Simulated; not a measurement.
MnGaGe:

```
CELL_PARAMETERS angstrom
3.94596 0.00000 0.00000
0.00000 3.94596 0.00000
0.00000 0.00000 5.91088
ATOMIC_POSITIONS crystal
Ge 0.50000 0.00000 0.71905
Ge 0.00000 0.50000 0.28095
Ga 0.50000 0.00000 0.29623
Ga 0.00000 0.50000 0.70377
Mn 0.50000 0.50000 0.00000
Mn 0.00000 0.00000 0.00000
```

The cell is a database's computed one.

Alike in all runs: program unnamed; functional PBEsol; potentials or basis built-in PAW; cutoff 420 eV (not typed: the program's choice for these potentials); k mesh 7 × 7 × 5; occupations fermi-dirac, width 0.05 eV.

The same cell was started in several ways:

| start | free energy over the lowest (meV/atom) | net moment (μB) | site or absolute moments (μB) | gap |
| --- | --- | --- | --- | --- |
| collinear spin, ferromagnetic start of up to 5.5 μB | 0.0 | 4.20 | Ge -0.06; Ga -0.03; Mn +2.16 | none (metal or under the smearing width) |
| collinear spin, random start of up to 2.46 μB | 0.0 | -4.20 | Ge +0.06; Ga +0.03; Mn -2.16 | none (metal or under the smearing width) |
| collinear spin, antiferromagnetic start of up to 4 μB | 31.6 | 0.00 | Ge -0.00; Ga -0.00; Mn +2.52, -2.52 | none (metal or under the smearing width) |
| collinear spin, ferromagnetic start of up to 4 μB | 0.0 | 4.20 | Ge -0.06; Ga -0.03; Mn +2.16 | none (metal or under the smearing width) |
| no spin polarisation | 124.9 | - | - | none (metal or under the smearing width) |
| collinear spin, ferrimagnetic start of up to 4 μB | 0.0 | 4.20 | Ge -0.06; Ga -0.03; Mn +2.16 | none (metal or under the smearing width) |

The spin-polarised runs without a constraint all converged, yet they end up to 32 meV/atom apart: a converged run can sit in a state that isn't the lowest. Allowing spin polarisation gains 125 meV/atom. A still lower state may exist.

Caveats: the starting moments weren't kept (some runs); the magnetic or orbital state may not be the lowest (some runs); forces of over 1 eV/Å show positions far from the minimum, so gaps and moduli don't describe the material at rest (some runs).

Run times: 6 timed runs behind this (PBEsol single point; inputs of 6 atoms) took 1.6 to 8.3 s of wall time each (median 7.2 s), on 2 threads of AMD EPYC 9R45 (Zen 5). Launch command: `dft run input.yaml --threads 2 --pin off --max-ram 5632MiB --backend cpu --events-out ev --progress --plain --runs-dir out`. The hosts were shared with other jobs. The program was a development build.
